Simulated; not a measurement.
# Ra under changes of volume

One of the cells (69.580 Å³/atom); the others are scaled copies at fixed shape and fractional positions:

```
Ra
1.0
    -2.59105    2.59105    2.59105
     2.59105   -2.59105    2.59105
     2.59105    2.59105   -2.59105
Ra
1
Direct
  0.00000 0.00000 0.00000
```

```yaml
Program: an electronic-structure code
Functional: PBE
Potentials_or_basis: all-electron LAPW, scalar-relativistic
Cutoff: 77 eV (chosen from the basis error)
Basis_error_allowed: 0.0005 eV/atom
k_mesh: 7 × 7 × 7
Occupations: fermi-dirac, width 0.05 eV
Spin: no spin polarisation
```

```csv
volume (Å³/atom),energy over the lowest point (meV/atom),pressure (GPa)
65.487,13.75,0.8
66.852,8.04,0.6
68.216,?,?
69.580,1.29,0.2
70.945,0.01,0.1
72.309,0.00,-0.1
```

Task: What does the run at 68.216 Å³/atom give?

Result: Energy over the lowest point 3.93 meV/atom; pressure 0.4 GPa.

Worked out: A Birch-Murnaghan fit of order 3 (a polynomial in V^(-2/3)) to the other rows has its minimum at 71.64 Å³/atom with B0 = V·E''(V) = 7.5 GPa and B' = 3.0. It gives 3.93 meV/atom at 68.216 Å³/atom, against the run's 3.93, and -dE/dV = 0.4 GPa, against 0.4.

Energies are extrapolated to zero smearing.

The runs don't all hold the same shells in valence.

Cost: 6 timed runs behind this (PBE single point) took 1.1 to 1.4 s of wall time each (median 1.3 s), on one thread of Intel Xeon 6975P-C (Granite Rapids). Launch command: `dft run input.yaml --threads 1 --pin off --max-ram 2560MiB --backend cpu --events-out ev --progress --plain --runs-dir out`. The hosts were shared, so the times are rough. The program was a development build.
